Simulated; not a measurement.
Crystal: BiBrO.

```
Bi Br O
1.0
     3.91600    0.00000    0.00000
     0.00000    3.91600    0.00000
     0.00000    0.00000    8.07700
Bi Br O
2 2 2
Direct
  0.50000 0.00000 0.84600
  0.00000 0.50000 0.15400
  0.50000 0.00000 0.34700
  0.00000 0.50000 0.65300
  0.50000 0.50000 0.00000
  0.00000 0.00000 0.00000
```

Base run:

```yaml
Program: an electronic-structure code
Functional: HSE06
Potentials_or_basis: built-in PAW
Cutoff: "420 eV (not typed: the program's choice for these potentials)"
k_mesh: 6 × 6 × 2
Occupations: fermi-dirac, width 0.05 eV
Spin: no spin polarisation
```

Its results: band gap on the k mesh 3.09 eV, indirect (least direct gap 3.28 eV); pressure 0.6 GPa; largest force 0.151 eV/Å.

The run is repeated on the same cell with these changes: functional from HSE06 to PBE0. What comes out?

Band gap on the k mesh 3.77 eV, indirect (least direct gap 3.96 eV); pressure 0.5 GPa; largest force 0.144 eV/Å.

Caveats: spin-orbit coupling is left out, which as a rule narrows the gap of such compounds by several tenths of an eV; the PAW data sets come from PBE, with cores solved anew for the run's functional, which leaves a small shift of forces and pressure; the thresholds are loose for stress; the k mesh misses the band edges, so the gap on the mesh is wider than the one along the path (some runs).

Wall time of the runs with 6 atoms in the input: PBE0 band structure, 80 s; HSE06 band structure, 93 s. They ran on one NVIDIA H100 GPU, with 2 threads of AMD EPYC 7R13 (Zen 3). Each time covers all that its run computed. The hosts were shared with other jobs. The program was a development build.
